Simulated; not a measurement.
Bulk crystal (InGaAs2) after relaxation:

```
In Ga As
1.0
     4.20908    0.00000    0.00000
     0.00000    4.20908    0.00000
     0.00000    0.00000    5.99974
In Ga As
1 1 2
Cartesian
  0.0000 0.0000 2.9999
  2.1045 2.1045 0.0000
  2.1045 0.0000 4.6154
  0.0000 2.1045 1.3843
```

Miller indices refer to the conventional cell of P-4m2 (No. 115), a = 4.209 Å, b = 4.209 Å, c = 6.000 Å, α = 90.00°, β = 90.00°, γ = 90.00°.

Consider the (100) slab of 5 planes, 8.4 Å thick with 15 Å of vacuum as cut; outer planes InAs (top) and InAs (bottom), all atoms relaxed.

Method: DFT PBE, scalar-relativistic, plane waves, PAW. Cutoff 420 eV; k points 8×6×1 on the computed 10-atom cell (Γ-centred); Gaussian smearing, width 0.10 eV; no spin polarisation. A dipole correction removes the field between periodic images along c.

The slab isn't stoichiometric (In3Ga2As5), so its surface energy depends on the chemical potentials and isn't given.

(1) The top two planes lie 2.105 Å apart in the bulk. How does relaxation change this?

Gaps are read on the k points sampled, so a band crossing between them can be missed.

Answers

(1) The spacing becomes 1.935 Å (-8.1 %), and the top plane rumples by 0.639 Å.

Time and hardware: 7 of the runs behind this needed 16 s to 12 min of wall time each (median 31 s), on one thread of various Intel Xeon processors (where recorded). Of these: PBE cell relaxation (4 atoms), 80 s; PBE relaxation (10 atoms), 12 min. This isn't a like-for-like benchmark. Some hosts were shared, so the times are rough. The program was a development build.
